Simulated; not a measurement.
# Ti2Ag (I4/mmm): reference runs, part 2 of 2

The steps go on from the part before.

### 10 Single point, PBE, 18.12 Å³/atom (volume scaled by 1.06)

input.yaml

```yaml
crystal:
  lattice:
    - [-1.5015472199, 1.5015472199, 6.0279080499]
    - [1.5015472199, -1.5015472199, 6.0279080499]
    - [1.5015472199, 1.5015472199, -6.0279080499]
  atoms:
    - { symbol: Ag, position: [0.0, 0.0, 0.0] }
    - { symbol: Ti, position: [0.67151062, 0.67151062, 0.0] }
    - { symbol: Ti, position: [0.32848938, 0.32848938, 0.0] }
hamiltonian:
  xc: pbe
  pseudopotentials: { kind: paw }
kpoints:
  mp_grid: { grid: [13, 13, 13] }
scf:
  occupations: { method: fermi_dirac, width: 0.05 }
output:
  forces: true
  stress: true
  eigenvalues: true
```

Potentials or basis: built-in PAW.

Launch:

```console
> dft run input.yaml --threads 2 --pin off --max-ram 5120MiB --backend cpu --events-out ev --progress --plain --runs-dir out
```

What it wrote:

```text
Warning: RAYON_NUM_THREADS=2 ignored (pool sized by the plan → 2); use --threads N
basis.fft_grid_basis auto: the FFT boxes are laid along the combinations [[1, 0, 1], [0, 1, 1], [0, 0, 1]] of the cell's own vectors, 3.003, 3.003 and 6.391 Å long. The dense box has 24×24×45 points. Along the cell's own vectors, as sized, it would have 45×45×45, 3.52 times as many. Of the 16 symmetry operations that the crystal satisfies within crystal.symmetry.tolerance (time reversal apart; of a slab, those that keep its plane) the dense box along the cell's own vectors carries 16, and the one as laid loses 12 of those. basis.fft_grid_basis: typed keeps the cell's own vectors: state it where this run's energies or levels are differenced outside the engine with another run's, or held beside a run that keeps those vectors.
Engine: dft, x86_64-unknown-linux-gnu
Pseudopotentials: kind: paw
Pseudopotential: Ag, paw, valence charge 19, recommended cutoff 420 eV (normal), Ag.paw
Pseudopotential: Ti, paw, valence charge 12, recommended cutoff 420 eV (normal), Ti.paw
Functional definition: PBE
  parameter kappa = 0.804
  parameter beta = 0.06672455060314922
  exchange = pbe_x(kappa = kappa, mu = beta*pi^2/3)
  correlation = pbe_c(beta = beta)
Crystal: 3 atoms, lattice volume = 54.363 Å³
Basis set: ecut = 420 eV, 1049 PW (Γ), FFT grids on a1+a3, a2+a3, a3, exchange–correlation on 48×48×90 points (8 copies of the dense FFT grid, shifted against one another)
Bands: 26, of which v1, the nominal top of the filled ones, is band 22 counted from 1 (21 counted from 0)
Symmetry: 16 space group operations
Space group: I4/mmm (ITA 139), of the structure as read, at distance tolerance 3.8e-5 Å
k-points: 196 of 2197
Non-local potential: Ag, projectors of the file, l = 0: 3, l = 1: 2, l = 2: 2, l = 3: 1
Non-local potential: Ti, projectors of the file, l = 0: 3, l = 1: 2, l = 2: 3, l = 3: 1
PAW form: soft (Blöchl's): semilocal exchange-correlation on the pseudo side does not see the compensation charge
PAW one-centre angular grid: Ag, 590 points (default); XC on 64 Gauss nodes
PAW one-centre angular grid: Ti, 590 points (default); XC on 64 Gauss nodes
Initial density: superposition of atomic densities (neutral atoms: chi_scale 0, normalization atom), corrected by the library's trained network
Initial wavefunctions: pseudopotential atomic-orbital guess
Functional: x = pbe(κ = 0.804, μ = 0.2195149727645171), c = pbe(β = 0.06672455060314922)
SCF iter   1: F=—  HF=-12590.063906 eV  |F-HF|=—  |Δ(HF+E_count)|=         —  Δρ=4.93e-3  dr2=1.37e-2  ethr=1.77e-3  ⟨swp⟩=3.0  Hψ=16579  notcnv=0
preconditioner: auto → Kerker (q_TF=auto, 2.624 Å⁻¹)  [metal: Δε(μ)=0.019 eV  Ē_g=4.450 eV  σ=0.050 eV  W_gap=0.09  n_scr=20 (ndim 8)  ℏωp=22.0 eV  f_vac=0.000  D(μ)=1.98/eV (n_scr^D=12)]
SCF iter   2: F=—  HF=-12590.064575 eV  |F-HF|=—  |Δ(HF+E_count)|=   6.69e-4  Δρ=2.96e-3  dr2=5.56e-3  ethr=3.20e-5  ⟨swp⟩=1.0  Hψ=6667  notcnv=0
SCF iter   3: F=—  HF=-12590.064593 eV  |F-HF|=—  |Δ(HF+E_count)|=   1.84e-5  Δρ=4.05e-4  dr2=1.55e-4  ethr=1.29e-5  ⟨swp⟩=2.0  Hψ=5870  notcnv=0
SCF iter   4: F=—  HF=-12590.064574 eV  |F-HF|=—  |Δ(HF+E_count)|=   1.97e-5  Δρ=1.43e-4  dr2=9.13e-6  ethr=3.60e-7  ⟨swp⟩=2.0  Hψ=6517  notcnv=0
SCF iter   5: F=—  HF=-12590.064588 eV  |F-HF|=—  |Δ(HF+E_count)|=   1.49e-5  Δρ=4.40e-5  dr2=7.48e-7  ethr=2.12e-8  ⟨swp⟩=2.0  Hψ=6839  notcnv=0
SCF iter   6: F=-12590.064588 eV  HF=-12590.064588 eV  |F-HF|=3.20e-8  |Δ(HF+E_count)|=  9.13e-10  Δρ=1.24e-5  dr2=8.35e-8  ethr=2.33e-10  ⟨swp⟩=4.6  Hψ=17822  notcnv=0
SCF 1 converged in 6 iterations: F = -12590.064588 eV  dr2 = 8.35e-8
SCF converged after 6 iterations
Free energy (F): -12590.064588 eV
Harris-Foulkes:  -12590.064588 eV  (|F-HF|=3.20e-8)
Internal energy: -12590.046999 eV  (E = F + TS)
E sigma→0 (E₀):  -12590.055794 eV
Entropy (-TS):   -0.017589 eV (-5.863 meV/atom)
Fermi energy:    14.005728 eV
--- Per-component energies (eV) ---
  E_band       = -610.855423
  E_kinetic    = 1067.523756
  E_local      = -4239.916430  (includes V_loc(G=0)·N_el)
  E_nonlocal   = 93.804480
  E_hartree    = 1847.691035
  E_xc         = -379.332259
  E_vxc        = -478.135050  (∫ρ·V_xc dr)
  E_paw        = -5994.753133  (= ΣΔE_a)
  E_vpaw       = -749.516214  (= ΣTr[D̂ρ^β])
  E_aug_tail   = 0.000553  (compensation charges beyond the density's cutoff)
  E_ewald      = -4985.065001
  E_smearing   = -0.017589  (= −TS)
  E_closure    = 0.000000  (closes the sum)
  Σ components = -12590.064588   (vs F -12590.064588, Δ=0.00e0)
--- Forces (eV/Å), atoms counted from 1 ---
  atom   1  Ag    -0.00000000     0.00000000     0.00000000
  atom   2  Ti     0.00000000     0.00000000     0.17189008
  atom   3  Ti    -0.00000000    -0.00000000    -0.17189008
  max |Σ_I F_I| component: 3.47e-18 eV/Å
--- Stress (GPa, compression-positive) ---
       -4.503199       0.000000      -0.000000
        0.000000      -4.503199       0.000000
       -0.000000       0.000000      -4.262617
  P = ⅓ Tr σ = -4.4230 GPa (-44.230 kbar)
--- Band table (eV; the first three rows and the last of 196) ---
  k-point 0: bands = ["-78.4261", "-43.0976", "-42.9977", "-41.8722", "-41.8525", "-41.8525", "-19.4572", "-19.2369", "-19.2369", "-19.1375", "-19.0739", "-19.0739", "7.1638", "8.2425", "8.4259", "9.5794", "9.5794", "10.0518", "10.9871", "12.4221", "12.5301", "14.2981", "14.7281", "15.0804", "15.0804", "16.0367"]
  k-point 1: bands = ["-78.4257", "-43.0917", "-42.9973", "-41.8719", "-41.8553", "-41.8553", "-19.4528", "-19.2626", "-19.2528", "-19.1196", "-19.0927", "-19.0844", "7.3961", "8.3293", "8.5233", "9.4710", "9.5159", "9.9716", "11.2286", "12.4247", "12.6334", "14.3463", "14.4456", "15.0179", "15.5380", "15.6158"]
  k-point 2: bands = ["-78.4247", "-43.0752", "-42.9961", "-41.8709", "-41.8630", "-41.8630", "-19.4434", "-19.3049", "-19.2968", "-19.1409", "-19.1133", "-19.0985", "8.0480", "8.5864", "8.7674", "9.2407", "9.3499", "9.7653", "11.8293", "12.4530", "12.8939", "14.3029", "14.4704", "14.9002", "15.2256", "15.6357"]
  k-point 195: bands = ["-78.4259", "-43.0958", "-42.9962", "-41.8722", "-41.8555", "-41.8523", "-19.4494", "-19.2627", "-19.2331", "-19.1334", "-19.0873", "-19.0751", "7.8314", "8.2793", "8.7957", "8.9627", "9.5844", "9.6482", "10.0115", "12.6893", "12.9253", "14.2068", "14.8457", "14.8875", "15.6319", "15.9196"]
```

It took 4.5 s on 2 threads of Intel Xeon at 2.70GHz, shared host; peak memory 0.52 GiB.

What came out:

```yaml
Free_energy: -12590.0646 eV
Pressure: -4.4 GPa
Largest_force: 0.172 eV/Å
Band_gap_on_the_k_mesh: none (metal or under the smearing width)
```

### 11 Equation of state, PBE

Potentials or basis: built-in PAW.

This step only gathers the single runs of the series.

Results:

```yaml
Equilibrium_volume: 17.37 Å³/atom
Bulk_modulus_at_fixed_shape_and_positions: 114 GPa
Pressure_derivative_of_the_bulk_modulus: 4.3
```

Energy against volume, from the lowest point:
| volume (Å³/atom) | energy (meV/atom) |
| --- | --- |
| 16.070 | 39.49 |
| 16.412 | 20.60 |
| 16.753 | 8.13 |
| 17.095 | 1.46 |
| 17.437 | 0.00 |
| 17.779 | 3.24 |
| 18.121 | 10.71 |

Caveat: the cell was scaled at fixed shape and fractional positions, which overstates the stiffness of a crystal with free parameters, most of all of layers and chains.

### 12 Overview

```tsv
task	cell	gap on the mesh (eV)	pressure (GPa)	largest force (eV/Å)
single point	as given	none	1.9	0.05
single point	atoms moved at random, drawn with an rms of 0.05 Å	none	1.9	0.39
equation of state	as given	-	-	-
```

Alike in all rows: level PBE; potentials or basis built-in PAW; no spin polarisation; k mesh 13 × 13 × 13; cutoff (eV) 420; smearing fermi-dirac 0.05 eV.

Caveats: the cell was scaled at fixed shape and fractional positions, which overstates the stiffness of a crystal with free parameters, most of all of layers and chains (some runs).

Total energies depend on the potentials used, so only differences within one code and one set of settings carry meaning.
